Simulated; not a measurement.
MgSe: two-dimensional strain map

All numbers below come from DFT PBEsol, scalar-relativistic, plane waves, PAW. The runs took a 420 eV cutoff, a Γ-centred 8×8×8 mesh and Gaussian smearing (0.05 eV). No spin polarisation. Energies are free energies at this smearing, counted from the undisturbed cell; pressure is positive in compression.

Zero of the scan (as given, not relaxed at this level; it stands at 0.0 GPa):

```
CELL_PARAMETERS angstrom
0.00000 2.72550 2.72550
2.72550 0.00000 2.72550
2.72550 2.72550 0.00000
ATOMIC_POSITIONS crystal
Mg 0.00000 0.00000 0.00000
Se 0.50000 0.50000 0.50000
```

The cell is strained by p along both x and y and by q along z, fractional coordinates fixed. Points are written (p, q).

p was sampled at -0.050, -0.025, 0.000, 0.025, 0.050 and q at -0.050, -0.025, 0.000, 0.025, 0.050.

Where on the computed points is the energy highest, and how high?

At (-0.050, -0.050): 106.9 meV/atom.

Away from (0, 0), which computed point is lowest?

(0.000, 0.025): 4.7 meV/atom.

The map, in meV/atom:

| p \ q | -0.050 | -0.025 | 0.000 | 0.025 | 0.050 |
| --- | --- | --- | --- | --- | --- |
| -0.050 | 106.9 | 76.6 | 60.3 | 54.7 | 57.2 |
| -0.025 | 49.0 | 24.4 | 13.6 | 13.1 | 20.3 |
| 0.000 | 24.0 | 5.4 | 0.0 | 4.7 | 16.7 |
| 0.025 | 24.5 | 11.7 | 11.8 | 21.7 | 38.6 |
| 0.050 | 44.3 | 37.3 | 42.9 | 58.0 | 79.8 |

Timing: 25 of the runs behind this (PBEsol single point; inputs of 2 atoms) took 1 to 1.9 s of wall time each (median 1.7 s), on one thread (processor not recorded). Launch command: `dft run input.yaml --threads 1 --pin off --max-ram 1228MiB --backend cpu --events-out ev --progress --plain --runs-dir out`. The program was a development build.
